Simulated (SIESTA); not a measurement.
MnSe:

```
CELL_PARAMETERS angstrom
0.00000 2.73429 2.73429
2.73429 0.00000 2.73429
2.73429 2.73429 0.00000
ATOMIC_POSITIONS crystal
Se 0.50000 0.50000 0.50000
Mn 0.00000 0.00000 0.00000
```

The cell is a database's computed one.

Base run:

* Program: SIESTA 5.4.2
* Functional: vdW-DF-cx
* Potentials or basis: PseudoDojo 0.4 standard (PBE files)
* Basis: DZP (energy shift 0.003 Ry; two zetas on semicore shells)
* Grid cutoff: 800 Ry
* Energy shift: 0.003 Ry
* k mesh: 8 × 8 × 8
* Occupations: fermi-dirac, width 0.05 eV
* Spin: collinear spin, ferromagnetic start
* Starting moments: [0.0, 4.0] μB

Its results: band gap on the k mesh none (metal or under the smearing width); pressure -4.3 GPa; net moment 4.73 μB per cell; site moments Se +0.08; Mn +4.65 μB.

Question: The run is repeated on the same cell with these changes: functional from vdW-DF-cx to BLYP. What comes out?

Answer: Band gap on the k mesh none (metal or under the smearing width); pressure 2.3 GPa; net moment 4.71 μB per cell; site moments Se +0.13; Mn +4.58 μB.

Caveats: short orbitals over semicore shells can move pressures by several GPa; the potentials were made for another functional, which shifts forces and pressure; the basis of atomic orbitals isn't converged, which shifts pressures, moduli and gaps; a cell with one magnetic atom can't hold antiferromagnetic order, which such compounds often take; semilocal functionals often make such compounds metallic where correlation or magnetic order opens a gap, which also shifts bond lengths.

Wall times with 2 atoms in the input: BLYP band structure, 46 s; vdW-DF-cx band structure, 60 s. They ran on one thread of Intel Xeon 6975P-C (Granite Rapids). Launch command of the longer: `siesta < MnSe.fdf > MnSe.out 2>&1`. The times give a sense of scale, and aren't a controlled comparison. The hosts were shared with other jobs.
